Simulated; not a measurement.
# Ge: equation of state with r2SCAN

Ge:

```
Ge
1.0
    -2.57449    2.57449    1.39741
     2.57449   -2.57449    1.39741
     2.57449    2.57449   -1.39741
Ge
2
Cartesian
  0.0000 0.0000 1.3974
  2.5745 0.0000 0.6987
```

This isn't the form of Ge at room conditions, which is diamond.

| Item | Value |
| --- | --- |
| Program | unnamed code |
| Task | equation of state |
| Functional | r2SCAN |
| Potentials or basis | all-electron LAPW, scalar-relativistic |
| Basis error allowed | 0.001 eV/atom |
| k mesh | 11 × 11 × 11 |
| Occupations | fermi-dirac, width 0.05 eV |
| Spin | no spin polarisation |

```
Equilibrium volume                        : 18.66 Å³/atom
Bulk modulus at fixed shape and positions : 76 GPa
Pressure derivative of the bulk modulus   : 4.6
```

Energy against volume, from the lowest point:
```csv
volume (Å³/atom),energy (meV/atom)
17.413,22.51
17.783,10.58
18.154,3.24
18.524,0.00
18.895,0.41
19.265,4.10
19.636,10.74
```

All runs of the series together: 3.2 min on 1 thread of Arm Neoverse V1, with other jobs on the host.

Caveat: the cell was scaled at fixed shape and fractional positions, which overstates the stiffness of a crystal with free parameters, most of all of layers and chains.
